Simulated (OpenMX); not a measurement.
# HfN (Fm-3m) in OpenMX: further runs, part 2 of 2

OpenMX 3.8.5. Earlier steps stand in the parts before.

## (3) Single point, PBE, 11.48 Å³/atom

HfN.dat reads:

```
System.CurrrentDirectory             ./
System.Name                          HfN
DATA.PATH                            ./DFT_DATA13
level.of.stdout                      1
level.of.fileout                     0
Species.Number                       2
<Definition.of.Atomic.Species
  Hf  Hf7.0-s3p2d2           Hf_PBE13
  N   N6.0-s2p2              N_PBE13
Definition.of.Atomic.Species>

Atoms.Number                         2
Atoms.SpeciesAndCoordinates.Unit     FRAC
<Atoms.SpeciesAndCoordinates
    1  Hf    0.0000000000    0.0000000000    0.0000000000   6.000  6.000
    2  N     0.5000000000    0.5000000000    0.5000000000   2.500  2.500
Atoms.SpeciesAndCoordinates>

Atoms.UnitVectors.Unit               Ang
<Atoms.UnitVectors
     0.0000000000    2.2560000000    2.2560000000
     2.2560000000    0.0000000000    2.2560000000
     2.2560000000    2.2560000000    0.0000000000
Atoms.UnitVectors>

scf.XcType                           GGA-PBE
scf.SpinPolarization                 off
scf.ElectronicTemperature            580.226
scf.energycutoff                     400.0
scf.maxIter                          100
scf.EigenvalueSolver                 band
scf.Kgrid                            11 11 11
scf.Mixing.Type                      rmm-diisk
scf.Init.Mixing.Weight               0.05
scf.Min.Mixing.Weight                0.001
scf.Max.Mixing.Weight                0.3
scf.Mixing.History                   25
scf.Mixing.StartPulay                8
scf.criterion                        1.0e-8
MD.Type                              nomd
```

Potentials or basis: OpenMX 2013 PBE set, Hf7.0-s3p2d2, N6.0-s2p2, fixed grid of 32 × 32 × 32 points.

Launch:

```console
> openmx HfN.dat -nt 1 > HfN.std
```

It converged, with:

- Free energy: -1742.7587 eV
- Band gap on the k mesh: none (metal or under the smearing width)
- Mulliken charges: Hf +0.79; N -0.79 e

Caveat: Mulliken charges move with the basis; the basis of atomic orbitals isn't converged, which shifts pressures, moduli and gaps.

## (4) Single point, PBE, 11.25 Å³/atom (volume scaled by 0.98)

HfN.dat: that of step 3 with these lines changed.

```diff
@@ -20,5 +20,5 @@
 <Atoms.UnitVectors
-     0.0000000000    2.2560000000    2.2560000000
-     2.2560000000    0.0000000000    2.2560000000
-     2.2560000000    2.2560000000    0.0000000000
+     0.0000000000    2.2408586042    2.2408586042
+     2.2408586042    0.0000000000    2.2408586042
+     2.2408586042    2.2408586042    0.0000000000
 Atoms.UnitVectors>
@@ -28,3 +28,2 @@
 scf.ElectronicTemperature            580.226
-scf.energycutoff                     400.0
 scf.maxIter                          100
@@ -40 +39,3 @@
 MD.Type                              nomd
+scf.Ngrid                            32 32 32
+scf.energycutoff                     400.0
```

Launch:

```console
> openmx HfN.dat -nt 1 > HfN.std
```

Results (log left out):

* Free energy: -1742.7264 eV
* Band gap on the k mesh: none (metal or under the smearing width)
* Mulliken charges: Hf +0.80; N -0.80 e

Caveat: Mulliken charges move with the basis; the basis of atomic orbitals isn't converged, which shifts pressures, moduli and gaps.

## (5) Single point, PBE, 11.71 Å³/atom (volume scaled by 1.02)

HfN.dat: that of step 4 with these lines changed.

```diff
@@ -20,5 +20,5 @@
 <Atoms.UnitVectors
-     0.0000000000    2.2408586042    2.2408586042
-     2.2408586042    0.0000000000    2.2408586042
-     2.2408586042    2.2408586042    0.0000000000
+     0.0000000000    2.2709408328    2.2709408328
+     2.2709408328    0.0000000000    2.2709408328
+     2.2709408328    2.2709408328    0.0000000000
 Atoms.UnitVectors>
```

Launch:

```console
> openmx HfN.dat -nt 1 > HfN.std
```

Results (log left out):

```yaml
Free_energy: -1742.7744 eV
Band_gap_on_the_k_mesh: none (metal or under the smearing width)
Mulliken_charges: Hf +0.79; N -0.79 e
```

Caveat: Mulliken charges move with the basis; the basis of atomic orbitals isn't converged, which shifts pressures, moduli and gaps.

## (6) Single point, PBE, 11.02 Å³/atom (volume scaled by 0.96)

HfN.dat: that of step 5 with these lines changed.

```diff
@@ -20,5 +20,5 @@
 <Atoms.UnitVectors
-     0.0000000000    2.2709408328    2.2709408328
-     2.2709408328    0.0000000000    2.2709408328
-     2.2709408328    2.2709408328    0.0000000000
+     0.0000000000    2.2255097759    2.2255097759
+     2.2255097759    0.0000000000    2.2255097759
+     2.2255097759    2.2255097759    0.0000000000
 Atoms.UnitVectors>
```

Potentials or basis: OpenMX 2013 PBE set, Hf7.0-s3p2d2, N6.0-s2p2, fixed grid of 32 × 32 × 32 points.

Launch:

```console
> openmx HfN.dat -nt 1 > HfN.std
```

It converged, with:

- Free energy: -1742.6755 eV
- Band gap on the k mesh: none (metal or under the smearing width)
- Mulliken charges: Hf +0.81; N -0.81 e

Caveat: Mulliken charges move with the basis; the basis of atomic orbitals isn't converged, which shifts pressures, moduli and gaps.

## (7) Single point, PBE, 11.94 Å³/atom (volume scaled by 1.04)

HfN.dat: that of step 6 with these lines changed.

```diff
@@ -20,5 +20,5 @@
 <Atoms.UnitVectors
-     0.0000000000    2.2255097759    2.2255097759
-     2.2255097759    0.0000000000    2.2255097759
-     2.2255097759    2.2255097759    0.0000000000
+     0.0000000000    2.2856876150    2.2856876150
+     2.2856876150    0.0000000000    2.2856876150
+     2.2856876150    2.2856876150    0.0000000000
 Atoms.UnitVectors>
```

Launch:

```console
> openmx HfN.dat -nt 1 > HfN.std
```

It converged, with:

| Property | Result |
| --- | --- |
| Free energy | -1742.7753 eV |
| Band gap on the k mesh | none (metal or under the smearing width) |
| Mulliken charges | Hf +0.78; N -0.78 e |

Caveat: Mulliken charges move with the basis; the basis of atomic orbitals isn't converged, which shifts pressures, moduli and gaps.

## (8) Single point, PBE, 10.79 Å³/atom (volume scaled by 0.94)

HfN.dat: that of step 7 with these lines changed.

```diff
@@ -20,5 +20,5 @@
 <Atoms.UnitVectors
-     0.0000000000    2.2856876150    2.2856876150
-     2.2856876150    0.0000000000    2.2856876150
-     2.2856876150    2.2856876150    0.0000000000
+     0.0000000000    2.2099462613    2.2099462613
+     2.2099462613    0.0000000000    2.2099462613
+     2.2099462613    2.2099462613    0.0000000000
 Atoms.UnitVectors>
```

Launch:

```console
> openmx HfN.dat -nt 1 > HfN.std
```

It converged, with:

| Item | Value |
| --- | --- |
| Free energy | -1742.6039 eV |
| Band gap on the k mesh | none (metal or under the smearing width) |
| Mulliken charges | Hf +0.81; N -0.81 e |

Caveat: Mulliken charges move with the basis; the basis of atomic orbitals isn't converged, which shifts pressures, moduli and gaps.

## (9) Single point, PBE, 12.17 Å³/atom (volume scaled by 1.06)

HfN.dat: that of step 8 with these lines changed.

```diff
@@ -20,5 +20,5 @@
 <Atoms.UnitVectors
-     0.0000000000    2.2099462613    2.2099462613
-     2.2099462613    0.0000000000    2.2099462613
-     2.2099462613    2.2099462613    0.0000000000
+     0.0000000000    2.3002465274    2.3002465274
+     2.3002465274    0.0000000000    2.3002465274
+     2.3002465274    2.3002465274    0.0000000000
 Atoms.UnitVectors>
```

Potentials or basis: OpenMX 2013 PBE set, Hf7.0-s3p2d2, N6.0-s2p2, fixed grid of 32 × 32 × 32 points.

Launch:

```console
> openmx HfN.dat -nt 1 > HfN.std
```

Results (log left out):

* Free energy: -1742.7623 eV
* Band gap on the k mesh: none (metal or under the smearing width)
* Mulliken charges: Hf +0.78; N -0.78 e

Caveat: Mulliken charges move with the basis; the basis of atomic orbitals isn't converged, which shifts pressures, moduli and gaps.

## (10) Equation of state, PBE

Potentials or basis: OpenMX 2013 PBE set, Hf7.0-s3p2d2, N6.0-s2p2, fixed grid of 32 × 32 × 32 points.

No new run: the results of the series are fitted here.

Results:

| Item | Value |
| --- | --- |
| Equilibrium volume | 11.84 Å³/atom |
| Bulk modulus | 255 GPa |
| Pressure derivative of the bulk modulus | 4.4 (rough: it moves with the points fitted) |

Energy against volume, from the lowest point:
| volume (Å³/atom) | energy (meV/atom) |
| --- | --- |
| 10.793 | 85.71 |
| 11.023 | 49.90 |
| 11.252 | 24.45 |
| 11.482 | 8.31 |
| 11.712 | 0.43 |
| 11.941 | 0.00 |
| 12.171 | 6.49 |

Caveat: volumes in these bases differ from converged ones by about 1 %, for some elements by several; the basis of atomic orbitals isn't converged, which shifts pressures, moduli and gaps. Spin-orbit coupling is left out, which matters for the levels of Hf.
